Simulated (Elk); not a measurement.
Where the states of I lie

```
I
1.0
     2.53835   -3.70662    0.00000
     2.53835    3.70662    0.00000
    -1.62087    0.00000    2.38110
I
1
Direct
  0.50000 0.50000 0.50000
```

Structure from Materials Project entry mp-639751 (possibly hypothetical), not relaxed further.

Spin–orbit coupling is left out, though it moves levels of the heavy atoms by tenths of an eV or more.

These are results of Elk 11.2.3 with local patches, DFT, PBE, all-electron APW+lo, Dirac cores, scalar-relativistic bands, not measurements.

The runs use a Γ-centred 9×9×14 k mesh, Fermi–Dirac smearing of 0.0272 eV, R·Kmax = 8 on the mean sphere radius, lmax = 10, no spin polarisation; no run of a second program bears this one out, and levels, gaps and moments can depend on Elk's basis and start.

Which of the resolved shells contributes most within 0.3 eV of the Fermi level?

I p, with 65 % of all states there; I s follows with 1 %.

Tabulate the density of states.

States per eV and cell, averaged over 0.4 eV, from -5.5 to 3.9 eV, with energies (bin centres) from the Fermi level; empty bins are left out. The partial columns, the largest 4 alone, are parts inside the muffin-tin spheres by angular momentum, or the part between the spheres (interstitial), summed over atoms of an element.
| E (eV) | total | I p | interstitial | I s | I d |
| --- | --- | --- | --- | --- | --- |
| -5.4 | 0.06 | 0.04 | 0.02 | 0.00 | 0.00 |
| -5.0 | 0.43 | 0.26 | 0.16 | 0.01 | 0.00 |
| -4.7 | 0.42 | 0.25 | 0.15 | 0.01 | 0.00 |
| -4.3 | 0.24 | 0.14 | 0.09 | 0.01 | 0.00 |
| -3.9 | 0.25 | 0.14 | 0.09 | 0.01 | 0.00 |
| -3.5 | 0.25 | 0.14 | 0.10 | 0.01 | 0.00 |
| -3.1 | 0.67 | 0.34 | 0.31 | 0.01 | 0.00 |
| -2.7 | 0.96 | 0.48 | 0.45 | 0.01 | 0.01 |
| -2.3 | 1.12 | 0.59 | 0.50 | 0.02 | 0.01 |
| -2.0 | 1.40 | 0.77 | 0.59 | 0.02 | 0.01 |
| -1.6 | 1.67 | 0.96 | 0.69 | 0.01 | 0.01 |
| -1.2 | 1.35 | 0.79 | 0.55 | 0.00 | 0.01 |
| -0.8 | 1.26 | 0.75 | 0.49 | 0.00 | 0.01 |
| -0.4 | 1.64 | 1.02 | 0.59 | 0.02 | 0.02 |
| 0.0 | 1.36 | 0.88 | 0.46 | 0.01 | 0.01 |
| 0.4 | 0.51 | 0.34 | 0.16 | 0.01 | 0.01 |
| 0.7 | 0.19 | 0.12 | 0.05 | 0.01 | 0.01 |
| 1.1 | 0.15 | 0.10 | 0.04 | 0.01 | 0.01 |
| 1.5 | 0.15 | 0.10 | 0.04 | 0.01 | 0.01 |
| 1.9 | 0.17 | 0.11 | 0.04 | 0.01 | 0.01 |
| 2.3 | 0.16 | 0.11 | 0.04 | 0.01 | 0.01 |
| 2.7 | 0.17 | 0.12 | 0.04 | 0.00 | 0.01 |
| 3.1 | 0.17 | 0.12 | 0.04 | 0.00 | 0.00 |
| 3.4 | 0.25 | 0.18 | 0.05 | 0.00 | 0.01 |
| 3.8 | 0.34 | 0.26 | 0.07 | 0.00 | 0.00 |

The Elk run behind this needed 61 s on one thread (processor not recorded). The command was `OMP_NUM_THREADS=1 elk`.
